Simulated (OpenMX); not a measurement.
**Mg2Ge under changes of volume**

One of the cells (21.621 Å³/atom); the others are scaled copies at fixed shape and fractional positions:

```
Ge Mg
1.0
     0.00000    3.18900    3.18900
     3.18900    0.00000    3.18900
     3.18900    3.18900    0.00000
Ge Mg
1 2
Cartesian
  0.0000 0.0000 0.0000
  4.7835 4.7835 4.7835
  1.5945 1.5945 1.5945
```

```yaml
Program: OpenMX 3.8.5
Functional: PBE
Potentials_or_basis: OpenMX 2013 PBE set, Ge7.0-s3p2d2f1, Mg7.0-s3p2d2, fixed grid of 50 × 50 × 50 points
k_mesh: 7 × 7 × 7
Occupations: fermi-dirac, width 0.05 eV
Spin: no spin polarisation
```

```tsv
volume (Å³/atom)	energy over the lowest point (meV/atom)	gap on the mesh (eV)
20.324	?	?
20.756	18.31	0.26
21.188	8.93	0.28
21.621	3.06	0.30
22.053	0.19	0.31
22.486	0.00	0.33
22.918	2.42	0.34
```

Task: What does the run at 20.324 Å³/atom give?

Result: Energy over the lowest point 31.45 meV/atom; gap on the mesh 0.24 eV.

Worked out: A Birch-Murnaghan fit of order 3 (a polynomial in V^(-2/3)) to the other rows has its minimum at 22.29 Å³/atom with B0 = V·E''(V) = 50 GPa and B' = 4.4. It gives 31.40 meV/atom at 20.324 Å³/atom, against the run's 31.45. A straight line through the other rows of the gap, of slope 0.808 eV per unit of ln V, extrapolates to 0.25 eV, against the run's 0.24.

Energies are extrapolated to zero smearing.

Caveats: an odd mesh through Γ misses points on the zone boundary, where band edges often lie; the basis of atomic orbitals isn't converged, which shifts pressures, moduli and gaps. Spin-orbit coupling on Ge is left out.

Time and hardware: 7 timed runs behind this (PBE single point; inputs of 3 atoms) needed 3.5 to 3.8 min of wall time each (median 3.6 min), on one thread of Arm Neoverse N1. Launch command: `openmx Mg2Ge.dat -nt 1 > Mg2Ge.std`. The hosts were shared, so the times are rough.
